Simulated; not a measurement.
**Competing spin states in FeSb$_{2}$**

```
CELL_PARAMETERS angstrom
5.82300 0.00000 0.00000
0.00000 6.52300 0.00000
0.00000 0.00000 3.19400
ATOMIC_POSITIONS crystal
Fe 0.00000 0.00000 0.00000
Fe 0.50000 0.50000 0.50000
Sb 0.18820 0.64370 0.00000
Sb 0.81180 0.35630 0.00000
Sb 0.68820 0.85630 0.50000
Sb 0.31180 0.14370 0.50000
```

Method: r2SCAN, PAW datasets, plane waves to 500 eV, 5×4×9 Γ-centred mesh, fermi-dirac occupations of width 0.050 eV. The atoms are fixed and numbered as listed; spin is collinear, without spin-orbit coupling.

Different starts of the self-consistent cycle ended in different solutions. Their moments in μB:

```tsv
state	Fe1	Fe2	other atoms together	size of the net moment a cell
A	1.36	1.36	-0.25	2.09
B	0.00	0.00	0.00	0.00
C	1.90	-1.90	0.00	0.00
```

Site moments are taken in small spheres that don't touch (radius about 0.4 of the atom's shortest bond), so those of the magnetic atoms read low, and they needn't add up to the net moment. State B was run without spin polarisation.

Problem. Which state has the lowest energy at zero smearing, and how far up are the others?

Solution. State C (antiparallel, compensated) is lowest; A (parallel moments) lies 26 meV above it, B (without moments) lies 56 meV above it, all counted an atom of the cell.

Problem. Which states have a gap on the mesh, and what pressure does each exert on this cell?

Solution. A: no gap, 1.3 GPa; B: gap 0.31 eV, -2.1 GPa; C: no gap, 2.8 GPa (positive in compression). Moments take up room: without them the pressure is lower, so that state wants a smaller cell.

Problem. What does magnetism gain here?

Solution. 56 meV an atom of the cell, or 167 meV for each Fe atom, against state B, which has none. In a metal like this the level decides whether moments form at all, so this is no ordering energy.

The cell is that of a Crystallography Open Database entry, unchanged.

Caveats: only orders that fit this cell and collinear spins were tried, so the true order may need a larger cell or canted moments; atoms and cell are not relaxed, and each state would relax in its own way; r2SCAN overestimates the moments and magnetic energies of itinerant metals, and can make a paramagnetic metal magnetic; the k mesh is coarse, so differences of a few meV are uncertain where a state is a metal; one start a pattern, so a lower state of the same pattern may exist; the nearest magnetic pairs stand parallel in every state found, so their coupling isn't measured.
